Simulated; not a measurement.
# As2Ru: the cell at several levels of theory

One table from this session's results is given with a row withheld; the runs are named, their logs left out.

The runs shown are made with an electronic-structure code. PAW datasets, plane waves, zero pressure. The values are computed, spin-unpolarised, and not measurements.

### Starting point

It is orthorhombic, Pnnm (No. 58); a = 5.436 Å, b = 6.206 Å, c = 3.001 Å in the conventional setting, 16.87 Å³ an atom. Near As stand 3 Ru at 2.46–2.48 Å and 1 As at 2.49 Å; near Ru stand 6 As at 2.46–2.48 Å.

As a file:

```cif
data_structure
_symmetry_space_group_name_H-M 'Pnnm'
_symmetry_Int_Tables_number 58
_cell_length_a 5.4356
_cell_length_b 6.2059
_cell_length_c 3.0011
_cell_angle_alpha 90.000
_cell_angle_beta 90.000
_cell_angle_gamma 90.000
_cell_volume 101.24
loop_
_atom_site_label
_atom_site_type_symbol
_atom_site_symmetry_multiplicity
_atom_site_Wyckoff_symbol
_atom_site_fract_x
_atom_site_fract_y
_atom_site_fract_z
_atom_site_occupancy
As1 As 4 g 0.32922 0.86635 0.50000 1
Ru1 Ru 2 a 0.50000 0.50000 0.50000 1
```

Set-up of the first run:

input.yaml reads:

```yaml
crystal:
  lattice:
    - [5.43556299, 0.0, 0.0]
    - [0.0, 6.20594752, 0.0]
    - [0.0, 0.0, 3.00114582]
  atoms:
    - { symbol: As, position: [0.32922482, 0.86634677, 0.5] }
    - { symbol: As, position: [0.67077518, 0.13365323, 0.5] }
    - { symbol: As, position: [0.17077518, 0.36634677, 0.0] }
    - { symbol: As, position: [0.82922482, 0.63365323, 0.0] }
    - { symbol: Ru, position: [0.5, 0.5, 0.5] }
    - { symbol: Ru, position: [0.0, 0.0, 0.0] }
kpoints:
  mp_grid: { grid: [4, 4, 8] }
hamiltonian:
  xc: pbe
scf:
  occupations: { method: fermi_dirac, width: 0.02 }
relax:
  f_tol: 0.005
  cell: {}
```

On the command line:

```bash
> dft run input.yaml --threads 4 --pin off --max-ram 5529MiB --backend cpu --events-out ev --progress --plain --runs-dir out
```

Steps of the session up to this table: Relaxation with PBE; Relaxing with r2SCAN; Relaxation with PBEsol; Relaxing with LDA.

One table of the session follows, with a row left open; its other results are not shown here.

```
 level  a (Å)  b (Å)  c (Å)  volume (Å³/atom)
   PBE  5.483  6.239  3.010            17.161
r2SCAN  5.436  6.203  3.000            16.858
PBEsol  5.427  6.167  2.965            16.539
   LDA      ?      ?      ?                 ?
```

Q: Estimate the row for LDA from the others.

The run gave: a (Å): 5.392; b (Å): 6.128; c (Å): 2.949; volume (Å³/atom): 16.244. In the column «a (Å)» it is the lowest.

LDA gives the smallest cell and PBE the largest; they differ by 5.6 % in volume, a mean of 1.8 % in length.

Wall time of the runs with 6 atoms in the input: PBE relaxation, 22 s; LDA relaxation, 26 s; PBEsol relaxation, 30 s; r2SCAN relaxation, 51 s. They ran on 4 threads of Arm Neoverse V1. The times give a sense of scale, and aren't a controlled comparison. The hosts were shared, and the program was a development build.
